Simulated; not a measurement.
Molecular dynamics on a 1×1×1 supercell (4 atoms) of TlSbTe2 (R-3m), relaxed with r2SCAN. Forces come from r2SCAN: a Langevin thermostat at fixed volume, 1700 K, steps of 1.5 fs. Spin polarisation is off, nuclei are classical, and the run is far too short for thermal averages.

```yaml
crystal:
  lattice:
    - [2.2345201715, 1.2901008226, 7.9035490552]
    - [-2.2345201715, 1.2901008226, 7.9035490552]
    - [0.0, -2.5802016451, 7.9035490552]
  atoms:
    - { symbol: Tl, position: [0.0, 0.0, 0.0] }
    - { symbol: Sb, position: [0.5, 0.5, 0.5] }
    - { symbol: Te, position: [0.2392017026, 0.2392017026, 0.2392017026] }
    - { symbol: Te, position: [0.7607982974, 0.7607982974, 0.7607982974] }
kpoints:
  mp_grid: { grid: [4, 4, 4] }
hamiltonian:
  xc: r2scan
scf:
  occupations: { method: fermi_dirac, width: 0.146 }
md:
  ensemble: nvt_langevin
  temperature: 1700
  timestep: 1.5
  n_steps: 40
  initial_velocities: maxwell_boltzmann
  seed: 2758
```

Command: `dft run input.yaml --threads 4 --pin off --max-ram 3686MiB --backend cpu --events-out ev --progress --plain --runs-dir out`. It ended after 7.6 min on 4 threads of Arm Neoverse N1, on a shared host, load about 0.9 per core; peak host memory 0.98 GiB.

```csv
step,t (fs),T (K),free energy F from step 0 (meV/atom),kinetic energy (meV/atom),largest force (eV/Å)
0,0,1275,0.0,164.8,0.00
1,1.5,1461,0.1,188.8,0.05
2,3,1471,0.4,190.2,0.10
3,4.5,1451,1.0,187.5,0.15
4,6,1431,1.8,185.0,0.20
5,7.5,1356,2.9,175.2,0.26
6,9,1599,4.3,206.7,0.33
7,10.5,1510,6.1,195.1,0.40
8,12,1656,8.2,214.1,0.47
9,13.5,1727,10.8,223.3,0.55
10,15,1781,13.7,230.2,0.63
11,16.5,1646,16.8,212.8,0.71
12,18,1686,20.1,217.9,0.79
13,19.5,1885,23.7,243.6,0.87
14,21,1599,27.5,206.7,0.95
15,22.5,1921,31.8,248.3,1.03
16,24,1726,36.7,223.1,1.11
17,25.5,1623,41.8,209.8,1.20
18,27,1324,46.9,171.2,1.28
19,28.5,1134,51.9,146.5,1.36
20,30,1275,57.1,164.8,1.43
21,31.5,1231,62.1,159.1,1.50
22,33,1135,67.1,146.7,1.57
23,34.5,935,71.9,120.8,1.63
24,36,1019,76.2,131.7,1.69
25,37.5,960,80.2,124.1,1.75
26,39,1067,84.3,137.9,1.80
27,40.5,895,88.4,115.7,1.86
28,42,934,93.0,120.7,1.92
29,43.5,1151,98.3,148.7,1.98
30,45,801,103.5,103.5,2.04
31,46.5,796,108.3,102.9,2.10
32,48,925,113.1,119.6,2.15
33,49.5,840,117.8,108.6,2.21
34,51,931,122.4,120.3,2.26
35,52.5,942,127.0,121.8,2.31
36,54,862,131.5,111.4,2.35
37,55.5,912,135.8,117.9,2.40
38,57,831,140.2,107.4,2.44
```

The temperature starts at 1275 K, is lowest at step 31 (796 K, 46.5 fs) and ends at 831 K. The first value is 3/4 of the setting, since velocities are drawn without the motion of the centre of mass and T is counted over all atoms. By the last step the atoms have moved 0.22 Å in the root mean square, the drift of the whole cell taken out, 0.29 Å at most. The job's limit cut the run after 38 of 40 steps.

Positions (Å) and forces (eV/Å) at step 38:
```
Tl  -0.111  -0.165   0.161     0.053   0.202  -0.731
Sb  -0.020  -0.058  11.584    -0.120   0.311   2.416
Te  -0.065   0.145   5.625    -0.004  -0.062  -0.014
Te  -0.049   0.106  18.211     0.072  -0.451  -1.671
```
